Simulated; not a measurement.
BaH₂ (P6_3/mmc) from a database structure at its r2SCAN geometry, run at 3 levels of theory. Calculated for a static, non-magnetic cell.

The PBE+SOC input:
```yaml
crystal:
  lattice:
    - [4.4365236101, 0.0, 0.0]
    - [-2.2182618051, 3.8421421508, 0.0]
    - [0.0, 0.0, 6.0026477741]
  atoms:
    - { symbol: Ba, position: [0.6666666667, 0.3333333333, 0.75] }
    - { symbol: Ba, position: [0.3333333333, 0.6666666667, 0.25] }
    - { symbol: H, position: [0.3333333333, 0.6666666667, 0.75] }
    - { symbol: H, position: [0.6666666667, 0.3333333333, 0.25] }
    - { symbol: H, position: [0.0, 0.0, 0.5] }
    - { symbol: H, position: [0.0, 0.0, 0.0] }
kpoints:
  mp_grid: { grid: [6, 6, 4] }
  band_path:
    path:
      - [0.0, 0.0, 0.0]
      - [0.5, 0.0, 0.0]
      - [0.3333333333, 0.3333333333, 0.0]
      - [0.0, 0.0, 0.5]
      - [0.5, 0.0, 0.5]
      - [0.3333333333, 0.3333333333, 0.5]
      - [0.0, 0.0, 0.25]
    npoints: 1
hamiltonian:
  xc: pbe
scf:
  occupations: { method: fixed }
  n_extra_bands: 10
magnetization:
  noncollinear: true
  spin_orbit: true
output:
  forces: true
  stress: true
  eigenvalues: true
```

Main results, then, where recorded, the levels near the gap in eV from the Fermi energy (columns number the bands from 0), one row a point of the path (Γ, M, K, A, L, H, Γ–A (0.50)):
```
Crystal: 6 atoms, lattice volume = 102.320 Å³
Symmetry: 24 space group operations + 24 with time reversal
Magnetic group: BNS 194.264 (UNI 1494)
```
```
Basis set: ecut = 420 eV, 2019 PW (Γ)
Bands: 34, of which v1, the nominal top of the filled ones, is band 24 counted from 1 (23 counted from 0)
k-points: 21 of 144
Free energy (F): -11975.019318 eV
Fermi energy:    6.264141 eV
--- Stress (GPa, compression-positive) ---
        0.053124       0.000000       0.000000
        0.000000       0.053124       0.000000
        0.000000       0.000000       0.138265
  P = ⅓ Tr σ = 0.0815 GPa (0.815 kbar)
```
```tsv
band_18	band_19	band_20	band_21	band_22	band_23	band_24	band_25	band_26	band_27	band_28	band_29
-2.849	-2.849	-0.364	-0.364	0.000	0.000	2.963	2.963	3.037	3.037	3.949	3.949
-2.082	-2.082	-1.519	-1.519	-1.415	-1.415	2.807	2.807	4.006	4.006	4.184	4.184
-1.790	-1.790	-1.757	-1.757	-1.633	-1.633	3.434	3.434	3.467	3.467	4.549	4.549
-3.093	-3.093	-0.420	-0.420	-0.420	-0.420	2.844	2.844	2.844	2.844	2.892	2.892
-2.158	-2.158	-1.202	-1.202	-1.202	-1.202	2.584	2.584	2.584	2.584	4.117	4.117
-1.568	-1.568	-1.484	-1.484	-1.322	-1.322	1.790	1.790	1.812	1.812	4.547	4.547
-2.793	-2.793	-0.538	-0.538	-0.052	-0.052	2.752	2.752	2.806	2.806	3.425	3.425
```

PBE+SOC gives an indirect gap of 1.79 eV, from Γ to H; the least direct gap is 2.80 eV at Γ–A (0.50 of the way from Γ).

DDH-PBE0. Against the first input these blocks differ (the band path and keys that only write files left aside):
```yaml
crystal:
  # lattice and atoms as above
  host: atoms
hamiltonian:
  xc:
    exchange: pbe
    correlation: pbe
    exx: { coeff: inverse_dielectric }
scf:
  occupations: { method: fixed }
  n_extra_bands: 5
```
(magnetization left out)

```
ε∞ on k-mesh 6×6×4 of a primitive cell: xx 5.1354, yy 5.1354, zz 4.6441; 3/Tr ε∞, of that cell with its empty space = 0.2011404858703729
Basis set: ecut = 420 eV, 2019 PW (Γ)
Bands: 17, of which v1, the nominal top of the filled ones, is band 12 counted from 1 (11 counted from 0)
k-points: 21 of 144
hybrid outer 1: dexx = +5.440e-3 eV, tail = 1.64e-5 eV
hybrid outer 2: dexx = +1.070e-7 eV, tail = 1.29e-8 eV, Δε = 1.38e-3 eV
Free energy (F): -11971.977130 eV
Fermi energy:    5.572643 eV
--- Stress (GPa, compression-positive) ---
       -0.170039       0.000000       0.000000
        0.000000      -0.170039       0.000000
        0.000000       0.000000       0.004577
  P = ⅓ Tr σ = -0.1118 GPa (-1.118 kbar)
```
```tsv
band_9	band_10	band_11	band_12	band_13	band_14
-3.161	-0.444	0.000	4.259	4.259	5.398
-2.323	-1.721	-1.592	4.118	5.359	5.487
-2.085	-2.023	-1.785	4.781	4.781	5.883
-3.466	-0.456	-0.456	4.140	4.140	4.140
-2.383	-1.394	-1.394	3.861	3.861	5.488
-1.820	-1.616	-1.616	3.032	3.032	6.003
-3.109	-0.616	-0.059	4.040	4.040	4.770
```

With DDH-PBE0 the valence top lies at Γ and the conduction bottom at H, 3.03 eV higher; the smallest vertical gap, at Γ–A (0.50 of the way from Γ), is 4.10 eV. The mean stress, -0.1 GPa, is small, and the program warns that its thresholds are loose for a hybrid's stress.

Question: Another run on the same cell gave
```
Basis set: ecut = 420 eV, 2019 PW (Γ)
Bands: 17, of which v1, the nominal top of the filled ones, is band 12 counted from 1 (11 counted from 0)
k-points: 21 of 144
hybrid outer 1: dexx = +4.531e-1 eV, tail = 2.42e-3 eV
hybrid outer 2: dexx = +4.581e-4 eV, tail = 2.07e-5 eV, Δε = 3.47e-2 eV
hybrid outer 3: dexx = +7.378e-7 eV, tail = 1.73e-7 eV, Δε = 2.70e-4 eV
hybrid outer 4: dexx = +7.466e-9 eV, tail = 8.55e-9 eV, Δε = 8.93e-5 eV, ΔF = 2.31e-17 eV/Å
Free energy (F): -11829.706861 eV
Fermi energy:    3.291631 eV
--- Stress (GPa, compression-positive) ---
        4.911900       0.000000       0.000000
        0.000000       4.911900       0.000000
        0.000000       0.000000       5.155380
  P = ⅓ Tr σ = 4.9931 GPa (49.931 kbar)
```
```tsv
band_9	band_10	band_11	band_12	band_13	band_14
-3.840	-0.504	0.000	10.512	10.512	11.972
-2.740	-2.141	-1.758	10.462	11.694	11.951
-2.534	-2.431	-1.959	11.175	11.175	12.373
-4.259	-0.493	-0.493	10.417	10.417	10.417
-2.764	-1.731	-1.731	10.102	10.102	12.008
-2.138	-2.029	-2.029	9.182	9.182	12.671
-3.784	-0.679	-0.082	10.288	10.288	11.176
```
Which level of theory gave it?

Answer: It is Hartree-Fock, judged by the exchange loop and the size of the gap (a near hybrid could fit too), on 6×6×4; the blocks that differ from the first input, but for the band path:
```yaml
hamiltonian:
  xc: hf
scf:
  occupations: { method: fixed }
  n_extra_bands: 5
```
(magnetization left out)
Hartree-Fock gives an indirect gap of 9.18 eV, from Γ to H; the least direct gap is 10.37 eV at Γ–A (0.50 of the way from Γ). The mean pressure is +5.0 GPa (compression positive), so Hartree-Fock would enlarge the cell's volume. (The program warns that its thresholds are loose for a hybrid's stress.)

Totals of different functionals, or with and without spin-orbit coupling, can't be compared.

Only the levels marked +SOC include spin-orbit coupling.

The meshes of the hybrids are coarse, so their gaps aren't converged to the digits shown.

Timing: 7 timed runs behind this (inputs of 6 atoms) took 9.1 s to 7.3 min of wall time each (median 24 s), on 4 threads of Intel Xeon at 2.5 GHz (Skylake/Cascade Lake). Among them: PBE band structure, 9.1 s; PBE relaxation, 14 s; r2SCAN relaxation, 24 s. Launch command: `dft run input.yaml --threads 4 --pin off --max-ram 7372MiB --backend cpu --events-out ev --progress --plain --runs-dir out`. Each time covers all that its run computed. The machines were shared, and the program was a development build.
